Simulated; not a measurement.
A plane-wave DFT run (scalar-relativistic PAW potentials unless the input names others): input and command.

```yaml
crystal:
  lattice:
    - [3.3395991173, 0.0, 0.0]
    - [-1.6697995587, 2.892177674, 0.0]
    - [0.0, 0.0, 6.084]
  atoms:
    - { symbol: Zr, position: [0.0, 0.0, 0.0] }
    - { symbol: S, position: [0.3333333333, 0.6666666667, 0.2492] }
    - { symbol: S, position: [0.6666666667, 0.3333333333, 0.7508] }
basis:
  ecutwfc: 420
kpoints:
  mp_grid: { grid: [12, 12, 6] }
hamiltonian:
  xc: pbe
  dispersion: d3bj
scf:
  occupations: { method: gaussian, width: 0.05 }
  max_iter: 3
output:
  forces: true
  eigenvalues: true
  stress: true
```

```bash
dft run input.yaml --threads 1 --pin off --max-ram 2560MiB --backend cpu --events-out ev --progress --plain --runs-dir out
```

Abridged log:
```
Pseudopotentials: kind: paw
Pseudopotential: Zr, paw, valence charge 12, recommended cutoff 420 eV (normal)
Pseudopotential: S, paw, valence charge 6, recommended cutoff 420 eV (normal)
Functional definition: PBE
Crystal: 3 atoms, lattice volume = 58.764 Å³
Basis set: ecut = 420 eV, 1161 PW (Γ), exchange–correlation on 48×48×90 points (8 copies of the dense FFT grid, shifted against one another)
Bands: 16, of which v1, the nominal top of the filled ones, is band 12 counted from 1 (11 counted from 0)
Symmetry: 12 space group operations
Space group: P-3m1 (ITA 164), of the structure as read, at distance tolerance 3.9e-5 Å
k-points: 100 of 864
Initial density: superposition of atomic densities (neutral atoms: chi_scale 0, normalization atom), corrected by the library's trained network
Initial wavefunctions: pseudopotential atomic-orbital guess
Functional: x = pbe(κ = 0.804, μ = 0.21951497), c = pbe(β = 0.06672455)
SCF iter   1: F=—  HF=-5993.040907 eV  |F-HF|=—  |Δ(HF+E_count)|=         —  Δρ=2.31e-3  dr2=1.12e-2  ethr=1.77e-3  ⟨swp⟩=4.3  Hψ=18490  notcnv=0
SCF iter   2: F=—  HF=-5993.044542 eV  |F-HF|=—  |Δ(HF+E_count)|=   3.64e-3  Δρ=3.72e-3  dr2=3.66e-2  ethr=4.68e-5  ⟨swp⟩=3.5  Hψ=10239  notcnv=0
SCF iter   3: F=—  HF=-5993.037683 eV  |F-HF|=—  |Δ(HF+E_count)|=   6.86e-3  Δρ=4.41e-4  dr2=7.61e-5  ethr=4.68e-5  ⟨swp⟩=3.0  Hψ=9952  notcnv=0
```

**Question.** What is wrong with this input?

**Answer.** The fault is too few SCF iterations (scf.max_iter: not typed → 3, the first being the value of the sound run). Setting it back cures it. The log, from which this was withheld above, says: «Error: did not converge after 3 iterations: dr2 = 7.61e-5 (threshold 1.00e-7), under the density mixer `msr1`, which `scf.mixing.algorithm: auto` chose by the deck's other keys (type `scf.mixing.algorithm: msr1` to keep it); raise `scf.max_iter`, which need not help a stalled SCF, or adjust the mixing (`scf.mixing`) or, under a smearing, its width (`scf.occupations.width` …» The run stopped without converging. A reference run from the same start on usual settings converged with pressure 17.63 GPa, largest force 1.330 eV/Å, no gap on the mesh.

Time: 9.9 s on 1 thread of AMD EPYC (Zen 3), on a shared host, peak memory 0.36 GiB.